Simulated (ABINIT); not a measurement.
# PtS (P4_2/mmc) in ABINIT: band structure with TB-mBJ

Aim: the band structure of PtS with TB-mBJ.

Program: ABINIT 10.8.3 (patched build). These are calculated values, not measurements. Logs are shortened: lines on timing, memory, paths and dates and some standing lists are left out, and cuts for length are marked. The log counts tension as positive stress, the text compression.

## Step 1: The structure

It takes space group P4_2/mmc (No. 131, tetragonal). Conventional cell: a = 3.494 Å, b = 3.494 Å, c = 6.116 Å, α = 90.00°, β = 90.00°, γ = 90.00°. Around Pt (site symmetry mmm) lie 4 S at 2.32 Å. S (site symmetry -4m2) is surrounded by 4 Pt at 2.32 Å.

The cell comes from a database or a generator and needn't be the stable form of this composition.

## Step 2: Band structure, TB-mBJ

The input, run.abi:

```
# Datasets: ground state, then fixed potential
ndtset 2

# Pseudopotentials
pp_dirpath "./"
pseudos "Pt.hgh, S.hgh"

# Structure
acell 3.49446173 3.49446173 6.11629389 Angstrom
rprim
     1.0000000000     0.0000000000     0.0000000000
     0.0000000000     1.0000000000     0.0000000000
     0.0000000000     0.0000000000     1.0000000000
ntypat 2
znucl 78 16
natom 4
typat 1 1 2 2
xcart
     0.0000000000     3.3017878113     0.0000000000
     3.3017878113     0.0000000000     5.7790601749
     0.0000000000     0.0000000000     2.8895300875
     0.0000000000     0.0000000000     8.6685902624

# Plane-wave basis
ecut 34.0

# Exchange and correlation
ixc -208012
usekden 1

# Bands and occupations
occopt 3
tsmear 0.05 eV

# SCF cycle
nstep 100
diemix 0.3
optforces 0
optstress 0

# Output
iomode 3
prtwf 0
prteig 0
prtebands 0
prtden1 1
prtkden1 1

# Dataset 1
kptopt1 1
ngkpt1 5 5 3
nshiftk1 1
shiftk1 0.0 0.0 0.0
nband1 20
tolvrs1 1.0e-9

# Dataset 2: bands along G-X-M-G-Z-R-A-Z
iscf2 -2
getden2 1
getkden2 1
nband2 26
nbdbuf2 4
tolwfr2 1.0e-11
kptopt2 -7
ndivsm2 5
prteig2 1
kptbounds2
     0.0000000000     0.0000000000     0.0000000000
     0.0000000000     0.5000000000     0.0000000000
     0.5000000000     0.5000000000     0.0000000000
     0.0000000000     0.0000000000     0.0000000000
     0.0000000000     0.0000000000     0.5000000000
     0.0000000000     0.5000000000     0.5000000000
     0.5000000000     0.5000000000     0.5000000000
     0.0000000000     0.0000000000     0.5000000000
```

Potentials or basis: HGH LDA.

Launch:

```
abinit run.abi > log 2>&1
```

run.abo:

```text
.Version 10.8.3 of ABINIT
 DATASET    1 : space group P4_2/m m c (#131); Bravais tP (primitive tetrag.)
================================================================================
 Values of the parameters that define the memory need for DATASET  1.
     intxc =       0    ionmov =       0      iscf =       7    lmnmax =       6
     lnmax =       6     mgfft =      64  mpssoang =       3    mqgrid =    3034
     natom =       4  nloc_mem =       1    nspden =       1   nspinor =       1
    nsppol =       1      nsym =      16    n1xccc =       0    ntypat =       2
    occopt =       3   xclevel =       2
       mpw =        4798          nfft =       82944          nkpt =          12
================================================================================
================================================================================

 DATASET    2 : space group P4_2/m m c (#131); Bravais tP (primitive tetrag.)
================================================================================
 Values of the parameters that define the memory need for DATASET  2.
     intxc =       0    ionmov =       0      iscf =      -2    lmnmax =       6
     lnmax =       6     mgfft =      64  mpssoang =       3    mqgrid =    3034
     natom =       4  nloc_mem =       1    nspden =       1   nspinor =       1
    nsppol =       1      nsym =      16    n1xccc =       0    ntypat =       2
    occopt =       3   xclevel =       2
       mpw =        4814          nfft =       82944          nkpt =          66
================================================================================
================================================================================

--------------------------------------------------------------------------------
------------- Echo of variables that govern the present computation ------------
--------------------------------------------------------------------------------
 -outvars: echo values of preprocessed input variables --------
            acell      6.6035756272E+00  6.6035756272E+00  1.1558120358E+01 Bohr
              amu      1.95080000E+02  3.20660000E+01
           diemix      3.00000000E-01
             ecut      3.40000000E+01 Hartree
           getden1          0
           getden2          1
          getkden1          0
          getkden2          1
             iscf1          7
             iscf2         -2
                       outvar_i_n : Printing only first  50 k-points.
              ixc     -208012
           jdtset        1    2
                       outvar_i_n : Printing only first  50 k-points.
           kptopt1          1
           kptopt2         -7
         kptrlatt        5    0    0      0    5    0      0    0    3
          kptrlen1     3.30178781E+01
          kptrlen2     3.00000000E+01
            natom           4
            nband1         20
            nband2         26
           nbdbuf1          0
           nbdbuf2          4
           ndtset           2
           ndivsm1          0
           ndivsm2          5
            ngfft          36      36      64
             nkpt1         12
             nkpt2         66
            nstep         100
             nsym          16
           ntypat           2
           occopt           3
        optforces           0
        optstress           0
        prtebands           0
           prteig1          0
           prteig2          1
          prtkden           1
            prtwf           0
           shiftk1     0.00000000E+00  0.00000000E+00  0.00000000E+00
           shiftk2     5.00000000E-01  5.00000000E-01  5.00000000E-01
          spgroup         131
           tolvrs1     1.00000000E-09
           tolvrs2     0.00000000E+00
           tolwfr1     0.00000000E+00
           tolwfr2     1.00000000E-11
           tsmear      1.83746611E-03 Hartree
            typat      1  1  2  2
          usekden           1
                       outvars : Printing only first  50 k-points.
           xangst     -6.0404345481E-10  1.7472308644E+00 -1.0402487741E-09
                       1.7472308644E+00 -6.0404345481E-10  3.0581469440E+00
                      -6.0404345481E-10 -6.0404345481E-10  1.5290734715E+00
                      -6.0404345481E-10 -6.0404345481E-10  4.5872204165E+00
            xcart     -1.1414766977E-09  3.3017878124E+00 -1.9657852858E-09
                       3.3017878124E+00 -1.1414766977E-09  5.7790601769E+00
                      -1.1414766977E-09 -1.1414766977E-09  2.8895300875E+00
                      -1.1414766977E-09 -1.1414766977E-09  8.6685902663E+00
             xred     -1.7285736731E-10  4.9999999983E-01 -1.7007828479E-10
                       4.9999999983E-01 -1.7285736731E-10  4.9999999983E-01
[... 212 lines left out ...]
  7.28E-12  9.37E-12  7.50E-12  6.02E-12  7.79E-12  6.22E-12  5.78E-12  2.88E-10
  6.87E-05  1.13E-03
 -4.3331E-01 -3.5201E-01 -1.9426E-01 -5.8959E-02 -5.8959E-02 -7.6769E-03
  2.9154E-02  2.9154E-02  4.5491E-02  6.2599E-02  7.5922E-02  8.0984E-02
  9.3134E-02  9.8038E-02  9.8038E-02  1.0750E-01  3.0858E-01  3.3804E-01
  3.3804E-01  3.4471E-01  3.9219E-01  4.0346E-01  4.0346E-01  4.1851E-01
  5.5804E-01  5.6763E-01
 Non-SCF case, kpt    2 (  0.00000  0.05556  0.00000), residuals and eigenvalues=
  3.55E-12  6.47E-12  9.58E-12  3.13E-12  2.04E-12  7.97E-12  5.95E-12  5.36E-12
  4.68E-12  7.10E-12  4.20E-12  9.24E-12  3.04E-12  2.93E-12  4.69E-12  3.26E-12
  4.25E-12  2.66E-12  8.94E-12  3.65E-12  8.24E-12  7.55E-12  8.91E-12  3.12E-11
[... 632 lines left out ...]
  4.2004E-03  4.2004E-03  5.8471E-02  5.8471E-02  6.8572E-02  6.8572E-02
  9.9203E-02  9.9203E-02  1.4105E-01  1.4105E-01  2.5421E-01  2.5421E-01
  3.7606E-01  3.7606E-01  3.9043E-01  3.9043E-01  5.1061E-01  5.1061E-01
  5.5556E-01  5.5842E-01
 Non-SCF case, kpt   66 (  0.00000  0.00000  0.50000), residuals and eigenvalues=
  4.88E-12  7.05E-12  2.36E-12  5.78E-12  3.65E-12  3.35E-12  8.69E-12  6.74E-12
  7.03E-12  4.69E-12  3.71E-12  4.61E-12  2.85E-12  3.12E-12  5.49E-12  8.79E-12
  4.97E-12  7.56E-12  6.79E-12  8.97E-12  4.68E-12  5.18E-12  6.72E-09  7.21E-07
  1.49E-07  2.32E-03
 -4.0240E-01 -4.0240E-01 -9.7191E-02 -9.7191E-02 -5.4999E-02 -5.4999E-02
  8.5398E-03  8.5398E-03  5.4984E-02  5.4984E-02  6.7868E-02  6.7868E-02
  1.0008E-01  1.0008E-01  1.4189E-01  1.4189E-01  2.5457E-01  2.5457E-01
  3.7522E-01  3.7522E-01  3.8653E-01  3.8653E-01  5.1203E-01  5.1203E-01
  5.5582E-01  5.9107E-01

Result for kinetic energy density :

--------------------------------------------------------------------------------
 Total kinetic energy density [Ha/Bohr^3]
)     Maximum=    1.6854E+00  at reduced coord.    0.5000    0.0833    0.5000
)     Minimum=    6.9657E-04  at reduced coord.    0.0000    0.5000    0.0000
   Integrated=    4.2030E+01
--------------------------------------------------------------------------------

--- !ResultsGS
iteration_state: {dtset: 2, }
comment   : Summary of ground state results
lattice_vectors:
- [  6.6035756,   0.0000000,   0.0000000, ]
- [  0.0000000,   6.6035756,   0.0000000, ]
- [  0.0000000,   0.0000000,  11.5581204, ]
lattice_lengths: [   6.60358,    6.60358,   11.55812, ]
lattice_angles: [ 90.000,  90.000,  90.000, ] # degrees, (23, 13, 12)
lattice_volume:   5.0401739E+02
convergence: {deltae:  0.000E+00, res2:  0.000E+00, residm:  9.990E-12, diffor:  0.000E+00, }
etotal    :  -6.14425975E+01
entropy   :   0.00000000E+00
fermie    :   1.92731321E-01
cartesian_stress_tensor: null
pressure_GPa: null
xred      :
- [ -1.7286E-10,   5.0000E-01,  -1.7008E-10, Pt]
- [  5.0000E-01,  -1.7286E-10,   5.0000E-01, Pt]
- [ -1.7286E-10,  -1.7286E-10,   2.5000E-01,  S]
- [ -1.7286E-10,  -1.7286E-10,   7.5000E-01,  S]
cartesian_forces: null
force_length_stats: {min: null, max: null, mean: null, }
...

 Integrated electronic density in atomic spheres:
 ------------------------------------------------
 Atom  Sphere_radius  Integrated_density
    1        2.00000          5.98966615
    2        2.00000          5.98966615
    3        2.00000          4.14911485
    4        2.00000          4.14911485
================================================================================

 ----iterations are completed or convergence reached----

 Mean square residual over all n,k,spin=   59.912E-13; max=  99.902E-13
 reduced coordinates (array xred) for    4 atoms
      -0.000000000173      0.499999999827     -0.000000000170
       0.499999999827     -0.000000000173      0.499999999830
      -0.000000000173     -0.000000000173      0.249999999830
      -0.000000000173     -0.000000000173      0.749999999830

 cartesian coordinates (angstrom) at end:
    1     -0.00000000060404     1.74723086439596    -0.00000000104025
    2      1.74723086439596    -0.00000000060404     3.05814694395975
    3     -0.00000000060404    -0.00000000060404     1.52907347145975
    4     -0.00000000060404    -0.00000000060404     4.58722041645975
 length scales=  6.603575627166  6.603575627166 11.558120357663 bohr
              =  3.494461730000  3.494461730000  6.116293890000 angstroms
 Eigenvalues (hartree) for nkpt=  66  k points:
 kpt#   1, nband= 26, wtk=  1.00000, kpt=  0.0000  0.0000  0.0000 (reduced coord)
  -0.43331   -0.35201   -0.19426   -0.05896   -0.05896   -0.00768    0.02915    0.02915
   0.04549    0.06260    0.07592    0.08098    0.09313    0.09804    0.09804    0.10750
   0.30858    0.33804    0.33804    0.34471    0.39219    0.40346    0.40346    0.41851
   0.55804    0.56763
 kpt#   2, nband= 26, wtk=  1.00000, kpt=  0.0000  0.0556  0.0000 (reduced coord)
  -0.43248   -0.35210   -0.19315   -0.05933   -0.05858   -0.00963    0.01864    0.02791
   0.05418    0.06515    0.07365    0.08196    0.09314    0.09784    0.09992    0.10822
   0.31024    0.32748    0.33706    0.35216    0.38854    0.40115    0.40544    0.42613
   0.55990    0.56305
 kpt#   3, nband= 26, wtk=  1.00000, kpt=  0.0000  0.1111  0.0000 (reduced coord)
  -0.43004   -0.35235   -0.18988   -0.06024   -0.05747   -0.01967    0.00921    0.02453
   0.06084    0.06767    0.07435    0.08495    0.09264    0.09726    0.10448    0.11062
   0.31401    0.31510    0.33426    0.36032    0.36275    0.41116    0.42264    0.43451
   0.55476    0.56166
 kpt#   4, nband= 26, wtk=  1.00000, kpt=  0.0000  0.1667  0.0000 (reduced coord)
  -0.42619   -0.35274   -0.18465   -0.06120   -0.05573   -0.03851    0.00827    0.01984
[... 299 lines left out ...]
  -0.39982   -0.39982   -0.09853   -0.09853   -0.05217   -0.05217   -0.00604   -0.00604
   0.06622    0.06622    0.07063    0.07063    0.09678    0.09678    0.13854    0.13854
   0.25356    0.25356    0.37795    0.37795    0.40157    0.40157    0.50783    0.50783
   0.55291    0.55321
 kpt#  65, nband= 26, wtk=  1.00000, kpt=  0.0417  0.0417  0.5000 (reduced coord)
  -0.40175   -0.40175   -0.09757   -0.09757   -0.05423   -0.05423    0.00420    0.00420
   0.05847    0.05847    0.06857    0.06857    0.09920    0.09920    0.14105    0.14105
   0.25421    0.25421    0.37606    0.37606    0.39043    0.39043    0.51061    0.51061
   0.55556    0.55842
 kpt#  66, nband= 26, wtk=  1.00000, kpt=  0.0000  0.0000  0.5000 (reduced coord)
  -0.40240   -0.40240   -0.09719   -0.09719   -0.05500   -0.05500    0.00854    0.00854
   0.05498    0.05498    0.06787    0.06787    0.10008    0.10008    0.14189    0.14189
   0.25457    0.25457    0.37522    0.37522    0.38653    0.38653    0.51203    0.51203
   0.55582    0.59107

== END DATASET(S) ==============================================================
================================================================================

 -outvars: echo values of variables after computation  --------
            acell      6.6035756272E+00  6.6035756272E+00  1.1558120358E+01 Bohr
           etotal1    -6.1442597469E+01
            fcart1     9.9999999999E+99  9.9999999999E+99  9.9999999999E+99
                       9.9999999999E+99  9.9999999999E+99  9.9999999999E+99
                       9.9999999999E+99  9.9999999999E+99  9.9999999999E+99
                       9.9999999999E+99  9.9999999999E+99  9.9999999999E+99
           strten1     9.9999999999E+99  9.9999999999E+99  9.9999999999E+99
                       9.9999999999E+99  9.9999999999E+99  9.9999999999E+99
           xangst     -6.0404345481E-10  1.7472308644E+00 -1.0402487741E-09
                       1.7472308644E+00 -6.0404345481E-10  3.0581469440E+00
                      -6.0404345481E-10 -6.0404345481E-10  1.5290734715E+00
                      -6.0404345481E-10 -6.0404345481E-10  4.5872204165E+00
             xred     -1.7285736731E-10  4.9999999983E-01 -1.7007828479E-10
                       4.9999999983E-01 -1.7285736731E-10  4.9999999983E-01
                      -1.7285736731E-10 -1.7285736731E-10  2.4999999983E-01
                      -1.7285736731E-10 -1.7285736731E-10  7.4999999983E-01
 Calculation completed.
```

It took 9 min on 1 thread of Arm Neoverse V2, shared host; peak memory 0.21 GiB.

What came out:

```
Band gap on the k mesh                                : 1.31 eV, indirect (least direct gap 1.79 eV)
Band gap along the path                               : 0.04 eV, direct
Valence electrons inside the program's atomic spheres : Pt 5.99; S 4.15
```

Levels at the corners of the path, in eV from the valence-band top:
```
point  band 14  band 15  band 16  band 17  band 18  band 19
    Γ    -2.36    -2.36    -2.10     3.37     4.17     4.17
    X    -1.67    -1.29    -0.25     0.14     3.37     3.85
    M    -2.32     0.00     0.00     0.04     2.85     4.39
    Γ    -2.36    -2.36    -2.10     3.37     4.17     4.17
    Z    -2.30    -1.16    -1.16     1.90     1.90     5.18
    R    -2.52    -2.26    -0.20     2.32     3.43     4.24
    A    -1.97    -0.08    -0.08     2.18     2.18     3.16
    Z    -2.30    -1.16    -1.16     1.90     1.90     5.18
```

Caveat: the constant c of TB-mBJ comes from the pseudo density here, which moves gaps by up to 0.3 eV between sets of potentials; the potentials were made for another functional, which shifts forces and pressure; spin-orbit coupling is left out, which moves the levels of the heavy elements; the mesh misses the band edges, which the band path finds closer together; HGH potentials are hard and often keep d shells in the core, so these values are rough.
